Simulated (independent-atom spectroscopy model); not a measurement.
RbNiBr₃: ion backscattering

Material: RbNiBr₃, density 4.49 g/cm³ (from a cell in the Crystallography Open Database). Calculated for a thin film: kinematic factor at the mean atomic weight, Rutherford cross section in the laboratory frame with L'Ecuyer screening, area = atoms × cross section. Energy loss, isotope splitting and nuclear resonances are left out, resolution is ideal, and atoms about as light as the ion give no peak.

Input settings:

```yaml
task: "rbs"
elements: ["Rb", "Ni", "Br"]
counts: [1, 1, 3]
density: 4.49   # g/cm^3
ion: "H"
ion_energy: 0.1   # MeV
scattering_angle: 150   # deg
```

Conditions: 0.1 MeV ¹H ions, scattering angle 150°.

```tsv
energy (keV)	assignment	relative intensity	kinematic factor	cross section (b/sr)
93.8	Ni	21.7	0.9380	112
95.4	Br	100.0	0.9540	172
95.7	Rb	37.1	0.9570	191
```

**Question.** How do the shares of the listed intensity compare with the atomic fractions?

**Answer.** Br: 63.0 % of the intensity, 60.0 % of the atoms; Rb: 23.4 % of the intensity, 20.0 % of the atoms; Ni: 13.6 % of the intensity, 20.0 % of the atoms. The Rutherford cross section grows roughly as Z².
